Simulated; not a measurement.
Crystal: MnAu.

```
CELL_PARAMETERS angstrom
3.18872 0.00000 0.00000
0.00000 3.18872 0.00000
0.00000 0.00000 3.30986
ATOMIC_POSITIONS crystal
Au 0.00000 0.00000 0.00000
Mn 0.50000 0.50000 0.50000
```

The cell comes from a database or a generator and needn't be the stable form of this composition.

Base run:

- Program: an electronic-structure code
- Functional: PBEsol
- Potentials or basis: all-electron LAPW, scalar-relativistic
- Cutoff: 248 eV
- Density cutoff: 992 eV
- Basis error allowed: 0.001 eV/atom
- k mesh: 8 × 8 × 8
- Occupations: fermi-dirac, width 0.05 eV
- Spin: collinear spin, ferromagnetic start
- Starting moments: [0.0, 4.0] μB

Its results: pressure -7.8 GPa; net moment 4.11 μB per cell; site moments Au +0.07; Mn +3.99 μB.

Q: After a change of settings the same cell gave: pressure 6.1 GPa; net moment 3.99 μB per cell; site moments Au +0.03; Mn +3.92 μB. Which change was it?
A. potentials or basis from all-electron LAPW, scalar-relativistic to all-electron LAPW, inner shells corrected to Dirac's equation
B. potentials or basis from all-electron LAPW, scalar-relativistic to all-electron PAW datasets made for the crystal
C. functional from PBEsol to LDA
D. potentials or basis from all-electron LAPW, scalar-relativistic to all-electron LAPW, non-relativistic

A: D.

Caveats: relativity is left out, which matters for the heavier elements (some runs).

Not every run made on this cell is shown here.

Timing: 9 timed runs behind this (inputs of 2 atoms) took 22 s to 2 min of wall time each (median 39 s), on 2 threads of Arm Neoverse V2 or Intel Xeon at 2.5 GHz (Skylake/Cascade Lake). Of these: PBEsol band structure (4 runs), 22 to 35 s each; LDA band structure, 2 min. This isn't a like-for-like benchmark. The hosts were shared with other jobs. The program was a development build.
